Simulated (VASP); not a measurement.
# SnS₂: G0W0 levels extrapolated to a complete basis

SnS₂, P-3m1 (no. 164), 3 atoms in the cell. PBE, G0W0 extrapolated in the basis; PAW potentials Sn_d_GW, S_GW (PBE set).

GW scheme: G0W0; Iterations: 1; Response cutoff over orbital cutoff: 0.5; Orbital cutoffs (eV): (300 380 480); Frequency points: 48.

## Input

INCAR.step1:
```
PREC     = Accurate       # precision mode
ENCUT    = 300            # plane-wave cutoff, eV
ISMEAR   = 0              # smearing method
SIGMA    = 0.05           # smearing width, eV
LASPH    = True           # aspherical terms in the spheres
LREAL    = False          # projectors in reciprocal space
GGA      = PE             # functional
ALGO     = Normal         # electronic algorithm
EDIFF    = 1E-8           # SCF threshold, eV
NELM     = 150            # most SCF steps
LWAVE    = True           # write WAVECAR
LCHARG   = False          # write CHGCAR
```

INCAR.step2, as INCAR.step1 but for:
```
- ALGO = Normal
- NELM = 150
+ ALGO = Exact
+ NELM = 1
+ ISTART = 1
+ NBANDS = 798
+ LOPTICS = True
```

INCAR.step3:
```
PREC     = Accurate       # precision mode
ENCUT    = 300            # plane-wave cutoff, eV
ISMEAR   = 0              # smearing method
SIGMA    = 0.05           # smearing width, eV
LASPH    = True           # aspherical terms in the spheres
LREAL    = False          # projectors in reciprocal space
GGA      = PE             # functional
ALGO     = EVGW0          # electronic algorithm
NBANDS   = 800            # bands
NBANDSGW = 17           
ENCUTGW  = 150            # cutoff of the response function
NOMEGA   = 48             # frequency points
PRECFOCK = Fast         
ISTART   = 1            
LWAVE    = False          # write WAVECAR
LCHARG   = False          # write CHGCAR
NELMGW   = 1             
```

INCAR.step4:
```
PREC     = Accurate       # precision mode
ENCUT    = 380            # plane-wave cutoff, eV
ISMEAR   = 0              # smearing method
SIGMA    = 0.05           # smearing width, eV
LASPH    = True           # aspherical terms in the spheres
LREAL    = False          # projectors in reciprocal space
GGA      = PE             # functional
ALGO     = Normal         # electronic algorithm
EDIFF    = 1E-8           # SCF threshold, eV
NELM     = 150            # most SCF steps
LWAVE    = True           # write WAVECAR
LCHARG   = False          # write CHGCAR
```

INCAR.step5, as INCAR.step4 but for:
```
- ALGO = Normal
- NELM = 150
+ ALGO = Exact
+ NELM = 1
+ ISTART = 1
+ NBANDS = 1128
+ LOPTICS = True
```

INCAR.step6, as INCAR.step5 but for:
```
- ALGO = Exact
- NELM = 1
- EDIFF = 1E-8
- LWAVE = True
- LOPTICS = True
+ ALGO = EVGW0
+ NBANDSGW = 17
+ ENCUTGW = 190
+ NOMEGA = 48
+ PRECFOCK = Fast
+ LWAVE = False
+ NELMGW = 1
```

INCAR.step7:
```
PREC     = Accurate       # precision mode
ENCUT    = 480            # plane-wave cutoff, eV
ISMEAR   = 0              # smearing method
SIGMA    = 0.05           # smearing width, eV
LASPH    = True           # aspherical terms in the spheres
LREAL    = False          # projectors in reciprocal space
GGA      = PE             # functional
ALGO     = Normal         # electronic algorithm
EDIFF    = 1E-8           # SCF threshold, eV
NELM     = 150            # most SCF steps
LWAVE    = True           # write WAVECAR
LCHARG   = False          # write CHGCAR
```

INCAR.step8, as INCAR.step7 but for:
```
- ALGO = Normal
- NELM = 150
+ ALGO = Exact
+ NELM = 1
+ ISTART = 1
+ NBANDS = 1641
+ LOPTICS = True
```

INCAR.step9:
```
PREC     = Accurate       # precision mode
ENCUT    = 480            # plane-wave cutoff, eV
ISMEAR   = 0              # smearing method
SIGMA    = 0.05           # smearing width, eV
LASPH    = True           # aspherical terms in the spheres
LREAL    = False          # projectors in reciprocal space
GGA      = PE             # functional
ALGO     = EVGW0          # electronic algorithm
NBANDS   = 1644           # bands
NBANDSGW = 17           
ENCUTGW  = 240            # cutoff of the response function
NOMEGA   = 48             # frequency points
PRECFOCK = Fast         
ISTART   = 1            
LWAVE    = False          # write WAVECAR
LCHARG   = False          # write CHGCAR
NELMGW   = 1             
```

KPOINTS:
```
k-points
0
Gamma
  2 2 1
```

POSCAR:
```
SnS2
1.0
    3.6390000000      0.0000000000      0.0000000000
   -1.8195000000      3.1514664444      0.0000000000
    0.0000000000      0.0000000000      5.8680000000
Sn S
1 2
Direct
    0.0000000000      0.0000000000      0.0000000000
    0.6666666667      0.3333333333      0.7500000000
    0.3333333333      0.6666666667      0.2500000000
```

Commands (each step's output is kept before the next begins):
```
cat potpaw_PBE.64/Sn_d_GW/POTCAR potpaw_PBE.64/S_GW/POTCAR > POTCAR
cp INCAR.step1 INCAR
mpirun -np 4 vasp_std > vasp.out
cp INCAR.step2 INCAR
mpirun -np 4 vasp_std > vasp.out
cp INCAR.step3 INCAR
mpirun -np 4 vasp_std > vasp.out
rm WAVECAR CHG WAVEDER
cp INCAR.step4 INCAR
mpirun -np 4 vasp_std > vasp.out
cp INCAR.step5 INCAR
mpirun -np 4 vasp_std > vasp.out
cp INCAR.step6 INCAR
mpirun -np 4 vasp_std > vasp.out
rm WAVECAR CHG WAVEDER
cp INCAR.step7 INCAR
mpirun -np 4 vasp_std > vasp.out
cp INCAR.step8 INCAR
mpirun -np 4 vasp_std > vasp.out
cp INCAR.step9 INCAR
mpirun -np 4 vasp_std > vasp.out
```

## Result

- Gap on the mesh, extrapolated (eV): 2.15
- Gap at the zone centre, extrapolated (eV): 2.43
- Shift of the valence top, extrapolated (eV): -0.72
- Shift of the conduction bottom, extrapolated (eV): -0.24
- Largest miss of the line in the mesh gap (eV): 0.007

Levels against the basis:

| orbital cutoff (eV) | plane waves | bands | gap (eV) | gap at the zone centre (eV) | shift of the valence top (eV) | shift of the conduction bottom (eV) |
|---|---|---|---|---|---|---|
| 300 | 798 | 800 | 2.085 | 2.378 | -0.448 | -0.038 |
| 380 | 1128 | 1128 | 2.113 | 2.404 | -0.536 | -0.097 |
| 480 | 1641 | 1644 | 2.114 | 2.400 | -0.584 | -0.144 |

Limits: spin-orbit coupling is left out, which changes the gap somewhat with Sn; only the basis is extrapolated, not the 2 × 2 × 1 mesh.

VASP 6.6.1 took 65 s on 4 cores (Intel Xeon 6975P-C (Granite Rapids)), a shared host.
